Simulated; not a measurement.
Input and command of a plane-wave DFT calculation:

```yaml
crystal:
  lattice:
    - [0.0, 6.6775196699, -6.0234745525]
    - [-6.6775196699, 0.0, 6.0234745525]
    - [6.6775196699, 0.0, 6.0234745525]
  atoms:
    - { symbol: Zr, position: [0.0, 0.5040712363, 0.5040712363] }
    - { symbol: Zr, position: [0.5, 0.25, 0.75] }
    - { symbol: Zr, position: [0.0, -0.0040712363, -0.0040712363] }
    - { symbol: Zr, position: [0.5, 0.75, 0.25] }
    - { symbol: Zr, position: [0.4960178851, 0.3687001523, 0.3687001523] }
    - { symbol: Zr, position: [0.0, 0.1312998477, 0.6273177327] }
    - { symbol: Zr, position: [0.5039821149, 0.8726822673, 0.8726822673] }
    - { symbol: Zr, position: [0.0, 0.6273177327, 0.1312998477] }
    - { symbol: Cu, position: [0.0, 0.25, 0.25], spin: 4.0 }
    - { symbol: Si, position: [0.5, 0.0, 0.5] }
    - { symbol: Si, position: [0.0, 0.75, 0.75] }
    - { symbol: Si, position: [0.5, 0.5, 0.0] }
    - { symbol: Si, position: [0.0, 0.8819544162, 0.374950627] }
    - { symbol: Si, position: [0.4929962108, 0.6180455838, 0.6180455838] }
    - { symbol: Si, position: [0.0, 0.374950627, 0.8819544162] }
    - { symbol: Si, position: [0.5070037892, 0.125049373, 0.125049373] }
    - { symbol: O, position: [0.3172554842, 0.820891035, 0.3167399135] }
    - { symbol: O, position: [0.8139781664, 0.5687662685, 0.5687662685] }
    - { symbol: O, position: [0.3172554842, 0.3167399135, 0.820891035] }
    - { symbol: O, position: [0.810445907, 0.0457315189, 0.0457315189] }
    - { symbol: O, position: [0.0, 0.7027110184, 0.3841194138] }
    - { symbol: O, position: [0.4902424116, 0.4351885114, 0.6194889787] }
    - { symbol: O, position: [0.0, 0.1924634526, 0.8756242412] }
    - { symbol: O, position: [0.5097575884, 0.9449460998, 0.1292465671] }
    - { symbol: O, position: [0.0, 0.8756242412, 0.1924634526] }
    - { symbol: O, position: [0.4902424116, 0.6194889787, 0.4351885114] }
    - { symbol: O, position: [0.0, 0.3841194138, 0.7027110184] }
    - { symbol: O, position: [0.5097575884, 0.1292465671, 0.9449460998] }
    - { symbol: O, position: [0.189554093, 0.2352856119, 0.2352856119] }
    - { symbol: O, position: [0.6827445158, -0.0005155707, 0.5036355508] }
    - { symbol: O, position: [0.1860218336, 0.7547881021, 0.7547881021] }
    - { symbol: O, position: [0.6827445158, 0.5036355508, -0.0005155707] }
    - { symbol: O, position: [0.5041511215, 0.1832600865, 0.5005155707] }
    - { symbol: O, position: [0.0, 0.9312337315, 0.7452118979] }
    - { symbol: O, position: [0.4958488785, 0.679108965, 0.9963644492] }
    - { symbol: O, position: [0.0, 0.4542684811, 0.2647143881] }
    - { symbol: O, position: [0.1843004672, 0.0648114886, 0.5550539002] }
    - { symbol: O, position: [0.6814083954, 0.7972889816, 0.7972889816] }
    - { symbol: O, position: [0.1843004672, 0.5550539002, 0.0648114886] }
    - { symbol: O, position: [0.6831607886, 0.3075365474, 0.3075365474] }
    - { symbol: O, position: [0.8156995328, 0.8805110213, 0.3707534329] }
    - { symbol: O, position: [0.3168392114, 0.6243757588, 0.6243757588] }
    - { symbol: O, position: [0.8156995328, 0.3707534329, 0.8805110213] }
    - { symbol: O, position: [0.3185916046, 0.1158805862, 0.1158805862] }
    - { symbol: O, position: [0.0, 0.2647143881, 0.4542684811] }
    - { symbol: O, position: [0.4958488785, 0.9963644492, 0.679108965] }
    - { symbol: O, position: [1.0, 0.7452118979, 0.9312337315] }
    - { symbol: O, position: [0.5041511215, 0.5005155707, 0.1832600865] }
  host:
    lattice:
      - [-3.338759835, 3.338759835, 3.0117372763]
      - [3.338759835, -3.338759835, 3.0117372763]
      - [3.338759835, 3.338759835, -3.0117372763]
    atoms:
      - { symbol: Zr, position: [0.0, 0.0, 0.0] }
      - { symbol: Zr, position: [0.75, 0.25, 0.5] }
      - { symbol: Si, position: [0.5, 0.5, 0.0] }
      - { symbol: Si, position: [0.25, 0.75, 0.5] }
      - { symbol: O, position: [0.1359051513, 0.3196650482, 0.8162401031] }
      - { symbol: O, position: [0.0696650482, 0.753424945, 0.6837598969] }
      - { symbol: O, position: [0.0696650482, 0.3859051513, 0.3162401031] }
      - { symbol: O, position: [0.503424945, 0.3196650482, 0.1837598969] }
      - { symbol: O, position: [0.6803349518, 0.496575055, 0.8162401031] }
      - { symbol: O, position: [0.6140948487, 0.9303349518, 0.6837598969] }
      - { symbol: O, position: [0.246575055, 0.9303349518, 0.3162401031] }
      - { symbol: O, position: [0.6803349518, 0.8640948487, 0.1837598969] }
total_charge: -1
basis:
  ecutwfc: 420
  xc_grid: 2
kpoints:
  mp_grid: { grid: [2, 2, 2], shift: [0.5, 0.5, 0.5] }
hamiltonian:
  xc: pbe
scf:
  occupations: { method: gaussian, width: 0.01 }
output:
  forces: true
  stress: false
  eigenvalues: true
  populations: true
  charged_corrections:
    defect_position: [0.0, 0.25, 0.25]
    epsilon: [[13.9347, 0.0, 0.0], [0.0, 13.9347, 0.0], [0.0, 0.0, 12.8306]]
  write_density: true
  write_potential: true
  elf: true
  volumetric_format: npy
magnetization:
  spin_polarized: true
relax:
  adjacent_minimum: "off"
  f_tol: 0.025
  max_steps: 45
```

```bash
dft run input.yaml --threads 4 --pin off --max-ram 10240MiB --backend cpu --events-out ev --progress --plain --runs-dir out
```

Processor: Intel(R) Xeon(R) CPU @ 2.60GHz (Ice Lake), 4 threads, on a host shared with other jobs.

How long does it run, and how much memory does it take?

About 57 s on 4 threads of Intel(R) Xeon(R) CPU @ 2.60GHz (Ice Lake) (shared host), peak memory 2.7 GiB. It solves 218 bands at 3 k points (the mesh reduced by symmetry) with about 10469 plane waves, in 19 SCF iterations over 2 ionic steps.
